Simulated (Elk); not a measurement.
Runs of Elk 11.2.3 (patched build) on MgSe. The structure is cubic, space group Fm-3m (No. 225). The conventional cell has a = 5.451 Å, b = 5.451 Å, c = 5.451 Å, α = 90.00°, β = 90.00°, γ = 90.00°. Se (site symmetry m-3m) is surrounded by 6 Mg at 2.73 Å. Around Mg (site symmetry m-3m) lie 6 Se at 2.73 Å. 

```tsv
task	level	potentials or basis	muffin-tin radii	gmaxvr	lmaxapw	nxlo	lorbcnd	rgkmax	gap on the mesh (eV)	V0 of scaled cells (Å³/atom)	B0 (GPa)
equation of state	LDA	APW+lo converged	Mg 2.2, Se 2.4 bohr	20	10	2	yes	10	-	(a)	(b)
single point	PBEsol	APW+lo converged	Se 2.4, Mg 2.2 bohr	20	10	2	yes	10	1.77	-	-
single point	PBE	APW+lo	Mg 2.2, Se 2.4 bohr	14	9	-	-	8	1.82	-	-
equation of state	PBEsol	APW+lo converged	Se 2.4, Mg 2.2 bohr	20	10	2	yes	10	-	20.23	65
equation of state	PBE	APW+lo converged	Mg 2.2, Se 2.4 bohr	20	10	2	yes	10	-	20.89	61
single point	PBE	APW+lo converged	Mg 2.2, Se 2.4 bohr	20	10	2	yes	10	1.82	-	-
```

Alike in all rows: no spin polarisation; cell as given; k mesh 8 × 8 × 8; smearing fermi-dirac 0.05 eV.

**Question.** Estimate the missing entries.

**Answer.** (a) 19.60; (b) 69.

A k mesh can miss the band edges, and the runs leave out spin-orbit coupling on Se.

Not every run made on this cell is shown here.

Wall time of the runs with 2 atoms in the input: PBE single point (3 runs), 7.5 s to 2.9 min each on 4 threads of Arm Neoverse V1; PBEsol single point (2 runs), 23 s to 2.3 min each on 4 threads of Intel Xeon Platinum 8375C (Ice Lake); LDA equation of state, 2.5 min on 4 threads of Arm Neoverse V1. Launch command: `OMP_NUM_THREADS=4 elk`. This isn't a like-for-like benchmark. The hosts were shared with other jobs.
